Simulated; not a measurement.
# GaAs under changes of volume

One of the cells (19.890 Å³/atom); the others are scaled copies at fixed shape and fractional positions:

```xyz
2
Lattice="2.6751 0.0000 0.0000 0.0000 5.2695 0.0000 0.0000 0.0000 2.8221" Properties=species:S:1:pos:R:3 pbc="T T T"
As    0.0000    0.0000    0.0017
Ga    0.0000    2.6347    1.8326
```

Measurements of this composition are mostly on another form, of space group No. 216.

| Item | Value |
| --- | --- |
| Program | unnamed code |
| Functional | PBEsol |
| Potentials or basis | built-in PAW |
| Cutoff | 420 eV (not typed: the program's choice for these potentials) |
| k mesh | 10 × 5 × 9 |
| Occupations | fermi-dirac, width 0.05 eV |
| Spin | no spin polarisation |

```tsv
volume (Å³/atom)	energy over the lowest point (meV/atom)	pressure (GPa)	largest force (eV/Å)
18.697	0.00	0.4	0.047
19.095	?	?	?
19.493	5.01	-2.4	0.065
19.890	12.34	-3.6	0.073
20.288	22.45	-4.6	0.080
20.686	35.05	-5.6	0.086
21.084	49.87	-6.4	0.092
```

**Question.** What does the run at 19.095 Å³/atom give?

**Answer.** Energy over the lowest point 0.78 meV/atom; pressure -1.1 GPa; largest force 0.057 eV/Å.

Worked out: A Birch-Murnaghan fit of order 3 (a polynomial in V^(-2/3)) to the other rows has its minimum at 18.81 Å³/atom with B0 = V·E''(V) = 71 GPa and B' = 4.3 at fixed shape and positions, which overstates the stiffness. It gives 0.77 meV/atom at 19.095 Å³/atom, against the run's 0.78, and -dE/dV = -1.0 GPa, against -1.1.

Energies are extrapolated to zero smearing.

Caveats: the PAW data sets come from PBE, with cores solved anew for the run's functional, which leaves a small shift of forces and pressure.

Run times: 7 timed runs behind this (PBEsol single point; inputs of 2 atoms) took 1.9 to 2.6 s of wall time each (median 2 s), on 2 threads of Intel Xeon Platinum 8488C (Sapphire Rapids). Launch command: `dft run input.yaml --threads 2 --pin off --max-ram 5632MiB --backend cpu --events-out ev --progress --plain --runs-dir out`. The hosts were shared with other jobs. The program was a development build.
